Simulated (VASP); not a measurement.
The system is HfTc.

```
Hf Tc
1.0
     3.27000    0.00000    0.00000
     0.00000    3.27000    0.00000
     0.00000    0.00000    3.27000
Hf Tc
1 1
Cartesian
  0.0000 0.0000 0.0000
  1.6350 1.6350 1.6350
```

```yaml
Program: VASP 6.6.1
Task: single point
Functional: PBE
Potentials_or_basis: VASP PAW PBE potentials, release 64 (Hf_pv, Tc_pv)
Cutoff: 520 eV
k_mesh: 8 × 8 × 8
Occupations: fermi-dirac, width 0.05 eV
Spin: no spin polarisation
```

On this cell: pressure -1.4 GPa; largest force zero by symmetry; band gap on the k mesh none (metal or under the smearing width).

The same run follows on a disturbed copy (atoms moved at random, drawn with an rms of 0.05 Å):

```
CELL_PARAMETERS angstrom
3.27000 0.00000 0.00000
0.00000 3.27000 0.00000
0.00000 0.00000 3.27000
ATOMIC_POSITIONS crystal
Hf 0.99448 0.00564 0.00311
Tc 0.50276 0.50447 0.49722
```

**Question.** What changes?

**Answer.** The energy (extrapolated to zero smearing) moves by +2.1 meV/atom; pressure -1.4 GPa; largest force 0.246 eV/Å; band gap on the k mesh none (metal or under the smearing width).

Forces on the atoms (eV/Å):
```
Hf   0.199 -0.028 -0.142
Tc  -0.199  0.028  0.142
```

Of two timed runs behind this (PBE single point; inputs of 2 atoms), the shorter took 17 s of wall time and the longer 2.2 min, on one MPI rank of AMD EPYC 7R13 (Zen 3). Launch command: `mpirun -np 1 vasp_std > vasp.out`. The hosts were shared with other jobs, which can slow a run.
